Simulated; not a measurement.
A plane-wave DFT run (scalar-relativistic PAW potentials unless the input names others): input and command.

```yaml
crystal:
  lattice:
    - [-1.9706982124, 2.10173181, 2.44535246]
    - [1.9706982124, -2.10173181, 2.44535246]
    - [1.9706982124, 2.10173181, -2.44535246]
  atoms:
    - { symbol: Ca, position: [0.5, 0.5, 0.0] }
basis:
  ecutwfc: 420
kpoints:
  mp_grid: { grid: [16, 16, 16] }
hamiltonian:
  xc: lda
scf:
  occupations: { method: gaussian, width: 0.15 }
  max_iter: 60
output:
  forces: true
  eigenvalues: true
  stress: true
ENCUT: 400
```

```bash
dft run input.yaml --threads 1 --pin off --max-ram 1228MiB --backend cpu --events-out ev --progress --plain --runs-dir out
```

**Question.** What will the program do with this input?

**Answer.** The program refuses it, because of a keyword of another program (ENCUT: not typed → 400). Without that key it is accepted.

Abridged log:
```
Error: YAML parse error: error: line 21 column 1: unknown field `ENCUT`, expected one of crystal, accuracy, basis, kpoints, hamiltonian, magnetization, projection, total_charge, correlation, batch, efield, external_charges, scf, relax, neb, saddle, md, ramp, phonons, dielectric, real_time, elastic, magnetic_configurations, gw, evaluate, workflow, output, checkpoint, execution
  --> <input>:21:1
   |
19 |   eigenvalues: true
20 |   stress: true
21 | ENCUT: 400
   | ^ unknown field `ENCUT`, expected one of crystal, accuracy, basis, kpoints, hamiltonian, magnetization, projection, total_charge, correlation, batch, efield, external_charges, scf, relax, neb, saddle, md, ramp, phonons, dielectric, real_time, elastic, magnetic_configurations, gw, evaluate, workflow, output, checkpoint, execution
```